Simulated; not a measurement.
## Straining MoW

Level of theory: DFT PBEsol, scalar-relativistic, plane waves, PAW. (420 eV cutoff, 14×10×10 k-mesh, Gaussian smearing of 0.10 eV, no spin polarisation)

The relaxed crystal:

```
Mo W
1.0
     3.14245    0.00000    0.00000
     0.00000    4.44355    0.00000
     0.00000    0.00000    4.44438
Mo W
2 2
Cartesian
  0.0000 0.0000 0.0000
  1.5712 2.2218 0.0000
  1.5712 0.0000 2.2222
  0.0000 2.2218 2.2222
```

Deformation: shear that moves c along a by the strain times its height over the a-b plane, the cell held and the atoms relaxed, all within the symmetry that the strain leaves. Energies are extrapolated to zero smearing. Stress is positive in compression, on the Cartesian axes of the cell above. On this cell's mesh the reference holds a stress of up to 0.22 GPa.

Spin–orbit coupling is left out, which can shift energies with elements as heavy as these.

Strains computed: -4.5, -3.0, -1.5, +1.5, +3.0, +4.5 %.

Question: At which strain does the energy stand 13.0 meV/atom over the relaxed crystal with σxx = 0.04, σyy = 0.17, σzz = 0.78, σyz = 0.00, σxz = -5.77, σxy = 0.00 GPa?

Answer: +4.5 %.

Cost: 7 of the runs behind this (PBEsol single point; inputs of 4 atoms) took 17 to 25 s of wall time each (median 23 s), on one thread (processor not recorded). Launch command of the longest: `dft run input.yaml --threads 1 --pin off --max-ram 1331MiB --backend cpu --events-out ev --progress --plain --runs-dir out`. The program was a development build.
